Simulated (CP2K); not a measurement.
## InRh under changes of volume

One of the cells (16.323 Å³/atom); the others are scaled copies at fixed shape and fractional positions:

```
CELL_PARAMETERS angstrom
3.19600 0.00000 0.00000
0.00000 3.19600 0.00000
0.00000 0.00000 3.19600
ATOMIC_POSITIONS crystal
In 0.50000 0.50000 0.50000
Rh 0.00000 0.00000 0.00000
```

* Program: CP2K 2026.2
* Functional: PBE
* Potentials or basis: POTENTIAL_UZH In GTH-PBE-q13, Rh GTH-PBE-q17; TZVP-MOLOPT-PBE-GTH basis
* Density cutoff: 6123 eV
* k mesh: 8 × 8 × 8
* Occupations: fermi-dirac, width 0.05 eV
* Spin: no spin polarisation

```tsv
volume (Å³/atom)	energy over the lowest point (meV/atom)	pressure (GPa)
15.343	?	?
15.670	72.25	17.2
15.996	41.99	12.6
16.323	20.56	8.5
16.649	6.99	4.9
16.976	0.41	1.7
17.302	0.00	-1.2
```

Question: What does the run at 15.343 Å³/atom give?

Answer: Energy over the lowest point 112.30 meV/atom; pressure 22.4 GPa.

Worked out: A Birch-Murnaghan fit of order 3 (a polynomial in V^(-2/3)) to the other rows has its minimum at 17.16 Å³/atom with B0 = V·E''(V) = 149 GPa and B' = 5.3. It gives 112.61 meV/atom at 15.343 Å³/atom, against the run's 112.30, and -dE/dV = 22.4 GPa, against 22.4.

Energies are extrapolated to zero smearing.

Caveats: the basis of atomic orbitals isn't converged, which shifts pressures, moduli and gaps.

Timing: 7 timed runs behind this (PBE single point; inputs of 2 atoms) took 86 s to 2.1 min of wall time each (median 1.7 min), on one thread of Arm Neoverse V1. Launch command: `OMP_NUM_THREADS=1 cp2k.psmp -i inrh_eos.inp -o inrh_eos.out`. The hosts were shared with other jobs, which can slow a run.
